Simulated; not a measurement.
An input (plane waves, PAW) for LaAl₂Ge₂ that has something wrong with it:

```yaml
crystal:
  lattice:
    - [4.321257550541, 2.886761151657e-11, 0.0]
    - [-2.160628775296, 3.74231881505, 0.0]
    - [0.0, 0.0, 7.033702656]
  atoms:
    - { symbol: La, position: [0.0, 0.0, 0.0] }
    - { symbol: Al, position: [0.3333333333333, 0.6666666666667, 0.6382525777] }
    - { symbol: Al, position: [0.6666666666667, 0.3333333333333, 0.3617474223] }
    - { symbol: Ge, position: [0.3333333333333, 0.6666666666667, 0.2699664948] }
    - { symbol: Ge, position: [0.6666666666667, 0.3333333333333, 0.7300335052] }
basis:
  ecutwfc: 420
  ecutrho_ratio: 4
kpoints:
  mp_grid: { grid: [8, 8, 4] }
hamiltonian:
  xc: pbe
scf:
  occupations: { method: gaussian, width: 0.05 }
  max_iter: 100
output:
  forces: true
  stress: true
magnetization:
  noncollinear: true
  spin_orbit: true
total_charge: 4
```

Launched as:
```sh
dft run input.yaml --threads 4 --pin off --max-ram 8192MiB --backend cpu --events-out ev --progress --plain --runs-dir out
```

Problem. What is wrong with it?

Solution. A charge that the system can't hold. Against the sound input: total_charge: 4 (the cap on iterations is only a precaution).

What the program printed:

SCF trace (energy estimate counted from the last row):
| iteration | ΔE (eV) | density residual (eV) | M (μB) |
| --- | --- | --- | --- |
| 1 | -20.678 | 5.34e1 | 0.00e0 |
| 2 | -10.489 | 2.84e1 | 0.00e0 |
| 3 | -0.605 | 2.17e0 | 0.00e0 |
| 4 | -0.006 | 2.49e-1 | 0.00e0 |
| 5 | 0.011 | 2.26e-2 | 0.00e0 |
| 6 | 2.2e-03 | 4.57e-3 | 0.00e0 |
| 7 | 4.4e-04 | 3.93e-4 | 0.00e0 |
| 8 | 1.7e-04 | 5.41e-5 | 0.00e0 |
| 9 | 2.0e-06 | 4.29e-6 | 0.00e0 |
| 10 | 0.000 | 6.64e-7 | 0.00e0 |
| 11 | 0.000 | 3.77e-8 | 0.00e0 |

```
SCF 1 converged in 11 iterations: F = -15956.594116 eV  dr2 = 3.77e-8
SCF converged after 11 iterations
Magnetization: |M| = 0.0000 μB,  M = (+0.0000, +0.0000, +0.0000) μB
Absolute magnetization: 0.0000 μB (∫|m|)
  site 0: m = (+0.0000, +0.0000, +0.0000) μB, |m| = 0.0000 μB  (R = 1.29 Å)
  site 1: m = (+0.0000, +0.0000, +0.0000) μB, |m| = 0.0000 μB  (R = 1.06 Å)
  site 2: m = (+0.0000, +0.0000, +0.0000) μB, |m| = 0.0000 μB  (R = 1.06 Å)
  site 3: m = (+0.0000, +0.0000, +0.0000) μB, |m| = 0.0000 μB  (R = 1.06 Å)
  site 4: m = (+0.0000, +0.0000, +0.0000) μB, |m| = 0.0000 μB  (R = 1.06 Å)
Free energy (F): -15956.594116 eV
E sigma→0 (E₀):  -15956.591079 eV
Entropy (-TS):   -0.006075 eV (-1.215 meV/atom)
Fermi energy:    7.804750 eV
--- Forces (eV/Å), atoms counted from 1 ---
  atom   1  La     0.00000000     0.00000000     0.00000000
  atom   2  Al     0.00000000     0.00000000    -0.43485295
  atom   3  Al     0.00000000     0.00000000     0.43485295
  atom   4  Ge     0.00000000     0.00000000     0.60962152
  atom   5  Ge     0.00000000     0.00000000    -0.60962152
--- Stress (GPa, compression-positive) ---
       28.150475       0.000000       0.000000
        0.000000      28.150475       0.000000
        0.000000       0.000000      29.335979
  P = ⅓ Tr σ = 28.5456 GPa (285.456 kbar)
```

The run converged all the same; its pressure of 29 GPa shows the fault against the sound run's. The net charge is balanced by a uniform background. Run time: 17 s on 4 threads of Arm Neoverse V1, with other jobs on the host, peak memory 1 GiB. The run before the change (PBE with spin–orbit coupling, 420 eV, 8×8×4 mesh) gave:

| run | P (GPa) | gap on the mesh (eV) | cell moment (μB) | largest force component (eV/Å) |
| --- | --- | --- | --- | --- |
| sound | 0.1 | metal | 0.00 (no moment typed) | 0.002 |
| spoiled | 28.5 | metal | 0.00 (no moment typed) | 0.610 |

The chain of runs began from a cell as deposited in COD, expanded in volume.
